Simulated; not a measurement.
**Molecular dynamics of Rb3SiF7**

input.yaml

```yaml
accuracy: low
crystal:
  lattice:
    - [7.971874, 0.0, 0.0]
    - [0.0, 7.971874, 0.0]
    - [0.0, 0.0, 5.847385]
  atoms:
    - { symbol: Rb, position: [0.1934818, 0.6934818, 0.5] }
    - { symbol: Rb, position: [0.6934818, 0.8065182, 0.5] }
    - { symbol: Rb, position: [0.3065182, 0.1934818, 0.5] }
    - { symbol: Rb, position: [0.8065182, 0.3065182, 0.5] }
    - { symbol: Rb, position: [0.5, 0.5, 0.0] }
    - { symbol: Rb, position: [0.0, 0.0, 0.0] }
    - { symbol: Si, position: [0.0, 0.5, 0.0] }
    - { symbol: Si, position: [0.5, 0.0, 0.0] }
    - { symbol: F, position: [0.3928842, 0.8928842, 0.7910883] }
    - { symbol: F, position: [0.6071159, 0.1071158, 0.7910883] }
    - { symbol: F, position: [0.1071158, 0.3928842, 0.7910883] }
    - { symbol: F, position: [0.8928842, 0.6071159, 0.7910883] }
    - { symbol: F, position: [0.3928842, 0.8928842, 0.2089117] }
    - { symbol: F, position: [0.8928842, 0.6071159, 0.2089117] }
    - { symbol: F, position: [0.1071158, 0.3928842, 0.2089117] }
    - { symbol: F, position: [0.6071159, 0.1071158, 0.2089117] }
    - { symbol: F, position: [0.0, 0.0, 0.5] }
    - { symbol: F, position: [0.5, 0.5, 0.5] }
    - { symbol: F, position: [0.8478586, 0.3478586, 0.0] }
    - { symbol: F, position: [0.3478586, 0.1521414, 0.0] }
    - { symbol: F, position: [0.6521414, 0.8478586, 0.0] }
    - { symbol: F, position: [0.1521414, 0.6521414, 0.0] }
basis:
  ecutwfc: 420.0
kpoints:
  mp_grid: { grid: [1, 1, 2] }
hamiltonian:
  xc: lda
scf:
  occupations: { method: fermi_dirac, width: 0.05 }
  lower_state_search: "off"
md:
  timestep: 2
  n_steps: 150
  ensemble: nvt_nose_hoover
  temperature: 1200.0
  initial_velocities: maxwell_boltzmann
  seed: 372001
  nose_hoover: { tau: 50.0, chain_length: 3 }
```

Command:

```bash
$ dft run input.yaml --threads 1 --pin off --max-ram 3072MiB --backend cpu --events-out ev --progress --plain --runs-dir out
```

It starts from an unrelaxed structure (largest force component 0.42 eV/Å).

Output, in part (step lines):

```
md step     0: t =     0.00 fs  T =  1200.0 K  F+E_penalty+E_count = -31383.91614548 eV  E_kin = 3.257352 eV  conserved = -31380.65879351 eV  (9 SCF iters)
md step     1: t =     2.00 fs  T =  1201.2 K  F+E_penalty+E_count = -31383.91963017 eV  E_kin = 3.260550 eV  conserved = -31380.65907927 eV  (8 SCF iters)
md step     2: t =     4.00 fs  T =  1182.7 K  F+E_penalty+E_count = -31383.86938059 eV  E_kin = 3.210364 eV  conserved = -31380.65902455 eV  (8 SCF iters)
md step     3: t =     6.00 fs  T =  1145.2 K  F+E_penalty+E_count = -31383.76694875 eV  E_kin = 3.108604 eV  conserved = -31380.65852741 eV  (8 SCF iters)
md step     4: t =     8.00 fs  T =  1092.0 K  F+E_penalty+E_count = -31383.62086592 eV  E_kin = 2.964091 eV  conserved = -31380.65758450 eV  (8 SCF iters)
md step     5: t =    10.00 fs  T =  1028.7 K  F+E_penalty+E_count = -31383.44652372 eV  E_kin = 2.792427 eV  conserved = -31380.65634098 eV  (5 SCF iters)
md step     6: t =    12.00 fs  T =   962.8 K  F+E_penalty+E_count = -31383.26381956 eV  E_kin = 2.613589 eV  conserved = -31380.65507026 eV  (4 SCF iters)
md step     7: t =    14.00 fs  T =   901.8 K  F+E_penalty+E_count = -31383.09296618 eV  E_kin = 2.447796 eV  conserved = -31380.65406496 eV  (4 SCF iters)
[... lines left out ...]
md step   150: t =   300.00 fs  T =  1259.6 K  F+E_penalty+E_count = -31380.59239291 eV  E_kin = 3.419124 eV  conserved = -31380.65291397 eV  (9 SCF iters)
```

The steps, from the saved trajectory:

```csv
time (fs),T (K),potential energy less start (eV),conserved less start (meV/atom)
0.0,1200,0.000,0.00
10.0,1029,0.470,0.11
20.0,793,1.141,0.23
30.0,804,1.195,0.10
40.0,787,1.401,0.15
50.0,737,1.756,0.09
60.0,626,2.292,0.28
70.0,783,2.093,0.18
80.0,939,1.889,0.14
90.0,891,2.189,0.24
100.0,852,2.441,0.24
110.0,806,2.721,0.16
120.0,698,3.185,0.40
130.0,928,2.772,0.23
140.0,1128,2.514,0.18
150.0,1043,3.013,0.30
160.0,858,3.737,0.45
170.0,1037,3.469,0.36
180.0,1293,3.053,0.14
190.0,1103,3.803,0.42
200.0,1023,4.217,0.59
210.0,1370,3.488,0.37
220.0,1653,2.936,0.26
230.0,1391,3.749,0.51
240.0,1173,4.375,0.56
250.0,1252,4.189,0.56
260.0,1553,3.386,0.36
270.0,1670,2.990,0.38
280.0,1498,3.239,0.41
290.0,1274,3.573,0.49
300.0,1260,3.324,0.27
```

All steps were run. The conserved energy stayed within 0.64 meV per atom of its start (net change 0.27 meV per atom), so the integration is sound. A run of 0.3 ps of so small a system gives no equilibrium averages. Limits of this set-up: coarse k mesh, low accuracy level.

Mean squared displacements from the first frame to the last, about the centre of mass: Rb 0.53 Å², Si 0.20 Å², F 0.32 Å².

Last frame:

```xyz
22
Lattice="7.9719 0.0000 0.0000 0.0000 7.9719 0.0000 0.0000 0.0000 5.8474" Properties=species:S:1:pos:R:3
Rb 2.113 5.246 2.863
Rb 5.402 6.333 2.913
Rb 2.590 1.332 2.977
Rb 7.213 3.060 3.048
Rb 4.246 3.102 0.206
Rb -0.836 0.224 -0.178
Si -0.120 4.502 -0.115
Si 3.688 -0.121 -0.045
F 2.988 7.130 4.494
F 4.416 0.910 4.552
F 0.925 3.655 4.772
F 7.009 5.004 4.391
F 2.777 6.859 1.164
F 6.819 5.332 0.866
F 0.666 3.987 1.319
F 4.420 0.545 1.384
F -0.507 0.723 2.995
F 4.088 3.402 3.423
F 6.777 2.945 0.024
F 2.471 1.042 -0.043
F 4.997 6.767 -0.114
F 0.994 5.782 -0.351
```

Run time: 6.5 min on 1 thread of Intel(R) Xeon(R) Platinum 8259CL CPU @ 2.50GHz (Skylake/Cascade Lake), on a shared host, peak memory 0.62 GiB.
